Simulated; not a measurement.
Relaxed bulk SiO2:

```cif
data_structure
_symmetry_space_group_name_H-M 'P3_221'
_symmetry_Int_Tables_number 154
_cell_length_a 4.9207
_cell_length_b 4.9207
_cell_length_c 5.4147
_cell_angle_alpha 90.000
_cell_angle_beta 90.000
_cell_angle_gamma 120.000
_cell_volume 113.54
loop_
_atom_site_label
_atom_site_type_symbol
_atom_site_symmetry_multiplicity
_atom_site_Wyckoff_symbol
_atom_site_fract_x
_atom_site_fract_y
_atom_site_fract_z
_atom_site_occupancy
Si1 Si 3 a 0.46886 0.00000 0.66667 1
O1 O 6 c 0.26918 0.41321 0.21555 1
```

Miller indices refer to the conventional cell of P3_221 (No. 154), a = 4.921 Å, b = 4.921 Å, c = 5.415 Å, α = 90.00°, β = 90.00°, γ = 120.00°. The bulk's gap is 6.60 eV.

Consider the (100) slab of 17 planes, 9.8 Å thick with 15 Å of vacuum as cut; outer planes O (top) and O (bottom), all atoms relaxed.

All numbers below come from an electronic-structure code, DFT r2SCAN, scalar-relativistic, plane waves, PAW. Plane waves to 500 eV, a k mesh through Γ of 6×5×1 on the computed 21-atom cell and Gaussian smearing (0.05 eV); no spin polarisation. A dipole correction removes the field between periodic images along c.

The slab's middle planes relax by over 3 % too, so it holds no bulk-like region.

Task: Predict the surface energy (mean of both faces).

Result: 2.19 J/m².

Task: Give the gap of the slab on the mesh.

Result: 4.54 eV.

Task: The top two planes lie 0.614 Å apart in the bulk. How does relaxation change this?

Result: The spacing becomes 0.774 Å (+26.1 %).

The gap is read on a mesh, which can miss the band edges, so it can be too wide.

Wall times, where recorded: r2SCAN cell relaxation (9 atoms), 26 s; r2SCAN single point (2 runs, 9 to 21 atoms), 19 to 65 s each; r2SCAN relaxation (21 atoms), 10 min. They ran on 2 threads of Intel Xeon 6975P-C (Granite Rapids). Launch command: `dft run input.yaml --threads 2 --pin off --max-ram 5120MiB --backend cpu --events-out ev --progress --plain --runs-dir out`. The times give a sense of scale, and aren't a controlled comparison. The hosts were shared, so the times are rough. The program was a development build.
